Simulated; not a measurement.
# GaAs: the cost of one run

Method: DFT PBEsol, scalar-relativistic, plane waves, PAW.

5 further runs of the same task are left out: 1 that didn't finish, 4 set aside as unsound or not needed.

## Step 1: The starting structure

It takes space group P6_3mc (No. 186, hexagonal). The conventional cell has a = 3.989 Å, b = 3.989 Å, c = 6.577 Å, α = 90.00°, β = 90.00°, γ = 120.00°. Around Ga (site symmetry 3m) lie 4 As at 2.45 to 2.46 Å. As (site symmetry 3m) has 4 Ga at 2.45 to 2.46 Å as nearest neighbours.

Structure file:

```cif
data_structure
_symmetry_space_group_name_H-M 'P 1'
_symmetry_Int_Tables_number 1
_cell_length_a 3.9893
_cell_length_b 3.9893
_cell_length_c 6.5767
_cell_angle_alpha 90.000
_cell_angle_beta 90.000
_cell_angle_gamma 120.000
_cell_volume 90.64
loop_
_atom_site_label
_atom_site_type_symbol
_atom_site_fract_x
_atom_site_fract_y
_atom_site_fract_z
_atom_site_occupancy
Ga1 Ga 0.33333 0.66667 0.99999 1
Ga2 Ga 0.66667 0.33333 0.49999 1
As1 As 0.33333 0.66667 0.37401 1
As2 As 0.66667 0.33333 0.87401 1
```

It goes back to an entry of the Materials Project, which need not be the stable form.

It is the result of an earlier relaxation at this level (volume 22.66 Å³/atom; gap on the mesh: 0.43 eV).

## Step 2: What is varied

The energy is mapped over two homogeneous strains (x along [1 0 0], y along [1 2 0], z along [0 0 1] of the conventional cell).

- engineering shear strain xy: 5 values from −14 to 14 %
- equal normal strain along x and y: 5 values from −7.0 to 7.0 %

Nothing else is relaxed (fractional coordinates fixed). Energies count from the relaxed crystal. Points are written as (first, second).

## Step 3: Point (−14 %, −7.0 %)

Input file input.yaml:

```yaml
crystal:
  lattice:
    - [3.7100732608, -0.2792528261, 0.0]
    - [-2.0968766718, 3.3526441068, 0.0]
    - [0.0, 0.0, 6.5766878891]
  atoms:
    - { symbol: Ga, position: [0.3333333333, 0.6666666667, 0.9999925367] }
    - { symbol: Ga, position: [0.6666666667, 0.3333333333, 0.4999925367] }
    - { symbol: As, position: [0.3333333333, 0.6666666667, 0.3740074633] }
    - { symbol: As, position: [0.6666666667, 0.3333333333, 0.8740074633] }
basis:
  ecutwfc: 420
kpoints:
  mp_grid: { grid: [12, 12, 6] }
hamiltonian:
  xc: pbesol
  pseudopotentials: { kind: paw, paw: { folder: soft_1 } }
scf:
  occupations: { method: gaussian, width: 0.05 }
output:
  forces: true
  stress: true
  eigenvalues: true
```

On the command line:

```
$ dft run input.yaml --threads 1 --pin off --max-ram 2048MiB --backend cpu --events-out ev --progress --plain --runs-dir out
```

What time and memory should one allow on 1 thread of Arm Neoverse N1, shared host?

About 2.4 min, with a peak of 0.76 GiB.
